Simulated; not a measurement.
A surface is cut from this relaxed crystal of ZrO:

Space group Fm-3m (No. 225). a = 4.574 Å, b = 4.574 Å, c = 4.574 Å, α = 90.00°, β = 90.00°, γ = 90.00°
| atom | site | symmetry | x | y | z |
| --- | --- | --- | --- | --- | --- |
| Zr | 4a | m-3m | 0.0000 | 0.0000 | 0.0000 |
| O | 4b | m-3m | 0.5000 | 0.0000 | 0.0000 |

Miller indices refer to the conventional cell of Fm-3m (No. 225), a = 4.574 Å, b = 4.574 Å, c = 4.574 Å, α = 90.00°, β = 90.00°, γ = 90.00°.

Consider the (110) slab of 7 planes, 9.7 Å thick with 15 Å of vacuum as cut; outer planes ZrO (top) and ZrO (bottom), all atoms relaxed.

Computed with an electronic-structure code, DFT r2SCAN, scalar-relativistic, plane waves, PAW. Cutoff 500 eV; k points 11×8×1 on the computed 14-atom cell (Γ-centred); Gaussian smearing, width 0.10 eV; no spin polarisation. The cell repeats along c with a dipole correction in the vacuum.

The work function read from the bulk's Fermi level differs by 0.25 eV, so the slab's middle doesn't match the bulk reference (too thin, or relaxed to another structure or magnetic state).

Task: Give the surface energy (mean of both faces).

Result: 1.47 J/m².

Task: Predict the work function.

Result: 3.58 eV.

Task: The top two planes lie 1.617 Å apart in the bulk. How does relaxation change this?

Result: The spacing becomes 1.551 Å (-4.1 %), and the top plane rumples by 0.098 Å.

In some of the runs charge leaks into the vacuum, so their work functions can be off.

Wall times, where recorded: r2SCAN cell relaxation (2 atoms), 34 s; r2SCAN single point (2 runs, 2 to 14 atoms), 59 s to 4.2 min each; r2SCAN relaxation (14 atoms), 22 min. They ran on one thread (processor not recorded). The times give a sense of scale, and aren't a controlled comparison. The program was a development build.
